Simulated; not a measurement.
Runs of the program on Ti. It takes space group P6_3/mmc (No. 194, hexagonal). Conventional cell: a = 2.950 Å, b = 2.950 Å, c = 4.680 Å, α = 90.00°, β = 90.00°, γ = 120.00°. Ti (site symmetry -6m2) is surrounded by 12 Ti at 2.89 to 2.95 Å.

```tsv
task	level	cell	k mesh	cutoff (eV)	smearing	atoms under strain	points for each segment of the path	gap on the mesh (eV)	pressure (GPa)	relaxed volume (Å³/atom)
elastic constants	PBEsol	as given	7 × 7 × 5	420	fermi-dirac 0.05 eV	relaxed	-	none	-5.5	-
density of states	PBEsol+D3(BJ)	as given	10 × 10 × 6	420	methfessel-paxton 0.1 eV	-	-	none	-11.1	-
relaxation of cell and atoms	revPBE	relaxed	10 × 10 × 6	420	fermi-dirac 0.05 eV	-	-	-	0.0	(a)
relaxation of cell and atoms	RPBE	relaxed	10 × 10 × 6	420	methfessel-paxton 0.2 eV	-	-	none	0.0	17.90
relaxation of cell and atoms	revPBE+D3(BJ)	relaxed	10 × 10 × 6	420	fermi-dirac 0.05 eV	-	-	-	0.0	16.07
density of states	PBEsol	as given	10 × 10 × 6	420	methfessel-paxton 0.2 eV	-	-	none	-5.8	-
band structure	BLYP	as given	10 × 10 × 6	420	fermi-dirac 0.05 eV	-	14	none	0.9	-
relaxation of cell and atoms	PBEsol+D3(BJ)	relaxed	10 × 10 × 6	420	fermi-dirac 0.05 eV	-	-	-	0.0	15.88
band structure	r2SCAN	as given	10 × 10 × 6	500	fermi-dirac 0.05 eV	-	14	none	(b)	-
relaxation of cell and atoms	PBEsol+D4	relaxed	10 × 10 × 6	420	fermi-dirac 0.05 eV	-	-	-	0.0	16.57
relaxation of cell and atoms	revPBE+D4	relaxed	10 × 10 × 6	420	fermi-dirac 0.05 eV	-	-	-	0.0	17.31
relaxation of cell and atoms	RPBE+D3(BJ)	relaxed	10 × 10 × 6	420	fermi-dirac 0.05 eV	-	-	-	0.0	13.02
```

Alike in all rows: potentials or basis built-in PAW; no spin polarisation.

Fill in the values left out.

(a) 17.77; (b) -2.1.

Caveats: the PAW data sets come from PBE, with cores solved anew for the run's functional, which leaves a small shift of forces and pressure; the plane-wave basis is chosen anew once the cell has moved, so the energies of steps on either side of that aren't comparable (some runs); the cell is more than 3 GPa from zero pressure, which shifts response properties (some runs); elastic constants of metals need much finer meshes, so these are rough (some runs); pairwise dispersion overbinds metals, which lowers pressure and volume (some runs); the volume moved by over 15 % (some runs); the volume moved by -26 % from the deposited cell, more than functionals usually miss (some runs).

A gap of «none» marks a metal or a gap under the smearing width.

Runs at the PBE level aren't shown here.

Time and hardware: 12 timed runs behind this (inputs of 2 atoms) took 5.8 to 39 s of wall time each (median 14 s), on 2 threads of Intel Xeon at 2.5 GHz (Skylake/Cascade Lake). For example: BLYP band structure, 6.9 s; PBEsol+D4 cell relaxation, 14 s; PBEsol+D3(BJ) cell relaxation, 14 s; RPBE cell relaxation, 14 s; revPBE+D4 cell relaxation, 19 s; PBEsol elastic-constant run, 39 s. Launch command: `dft run input.yaml --threads 2 --pin off --max-ram 5632MiB --backend cpu --events-out ev --progress --plain --runs-dir out`. This isn't a like-for-like benchmark. The hosts were shared with other jobs. The program was a development build.
